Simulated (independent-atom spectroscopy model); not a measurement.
**X-ray fluorescence of BaGd₂CoO₅**

Material: BaGd₂CoO₅, density 7.643 g/cm³ (from a cell in the Crystallography Open Database). Calculated with the Sherman equation for a thick sample under monochromatic light: primary fluorescence only, ideal detector. Only a fixed set of main lines is modelled (Kα, Kβ; from Sc Lℓ, Lη, Lα, Lβ1-4,6,15, Lγ1-3; from Gd Mα and Mβ, which are rough), and Siegbahn partners within 80 eV are merged at their weighted mean. Lines under 1 keV or 0.3 % are left out.

Conditions: 17.479 keV photons, incidence 90°, take-off 30° from the surface.

| energy (keV) | assignment | relative intensity | depth (μm) |
| --- | --- | --- | --- |
| 1.185 | Gd Mα1,2 | 0.45 | 0.18 |
| 3.954 | Ba Lℓ | 0.43 | 1.3 |
| 4.465 | Ba Lα1,2 | 14.8 | 1.7 |
| 4.827 | Ba Lβ1 | 10.5 | 2.0 |
| 4.897 | Ba Lβ3,4 | 6.3 | 2.1 |
| 5.157 | Ba Lβ2,15 | 3.3 | 2.4 |
| 5.362 | Gd Lℓ | 3.8 | 1.9 |
| 5.531 | Ba Lγ1 | 1.7 | 2.1 |
| 5.804 | Ba Lγ2,3 | 1.4 | 2.0 |
| 6.050 | Gd Lη | 1.7 | 2.1 |
| 6.054 | Gd Lα1,2 | 100.0 | 2.1 |
| 6.687 | Gd Lβ4 | 17.3 | 2.6 |
| 6.713 | Gd Lβ1 | 79.1 | 2.7 |
| 6.832 | Gd Lβ3 | 25.9 | 2.8 |
| 6.867 | Gd Lβ6 | 1.3 | 2.8 |
| 6.925 | Co Kα1,2 | 94.0 | 2.9 |
| 7.102 | Gd Lβ2,15 | 24.5 | 3.0 |
| 7.649 | Co Kβ1,3 | 9.9 | 2.2 |
| 7.790 | Gd Lγ1 | 10.9 | 2.1 |
| 8.098 | Gd Lγ2,3 | 7.4 | 1.9 |

The depth is the 1/e sampling depth of each line in this geometry.

**Question.** How do the shares of the listed intensity compare with the atomic fractions?

**Answer.** Gd: 65.7 % of the intensity, 22.2 % of the atoms; Co: 25.0 % of the intensity, 11.1 % of the atoms; Ba: 9.3 % of the intensity, 11.1 % of the atoms. Excitation, fluorescence yield and absorption in the matrix differ from line to line. No peak is listed for O (not excited, outside the range or under the cut).
